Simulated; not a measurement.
**What DFT gives for LiBeBO3**

```xyz
12
Lattice="4.6109 0.0000 0.0000 2.2630 4.0859 0.0000 1.8144 1.4869 5.3860" Properties=species:S:1:pos:R:3 pbc="T T T"
Li    4.0084    0.7689    0.8790
Li    4.6799    4.8038    4.5070
Be    3.9146    3.4816    1.8442
Be    4.7737    2.0912    3.5419
B     1.7255    2.0469    1.4499
B     6.9628    3.5259    3.9361
O     2.5093    3.1207    1.1217
O     6.1789    2.4520    4.2643
O     2.2127    0.7879    1.3993
O     6.4756    4.7848    3.9867
O     3.6860    3.3385    3.5564
O     5.0022    2.2342    1.8297
```

Single point with PBE, no spin polarisation. Cutoff 420 eV, PAW datasets, 5×5×4 (shifted by 0.5, 0.5, 0.5 steps) k mesh, fermi-dirac filling (width 0.1 eV).

Task: Metal or insulator? Give the gap.

Result: The gap on the k mesh is 6.52 eV; the mesh may miss the band edges, so the true gap of this level can be smaller.

Task: What is the formation energy?

Result: -2.50 eV an atom against the elements' usual phases (free molecules for gases, crystals otherwise, with no correction for O₂ or N₂), so it is bound against them; other compounds may still compete. Relaxing would lower it.

Task: Where is the largest force?

Result: The largest is on O7 (and as large on other atoms): 0.54 eV/Å, components (0.26, 0.42, -0.21). It makes 170° with the line to a nearest neighbour, B5 at 1.37 Å, pointing away from it.

Task: Which orbitals make up the band edges?

Result: Within 0.7 eV of the edges, the states project mainly on O p (97 %) below the gap and on B p (48 %) and O p (21 %) above it.

Task: Is the cell too large or too small?

Result: The pressure is 4.6 GPa (compression positive), so with the atoms held at these fractions the cell would first expand. The principal stresses 2.3, 5.4, 6.0 GPa differ, so its shape would change too.

Origin: a database entry at a rescaled volume. Caveats: an odd or shifted mesh can miss the band edges, so this level's true gap may be smaller.

Cost: the run behind this (12 atoms in its input) needed 15 s on one thread (processor not recorded). The program was a development build.
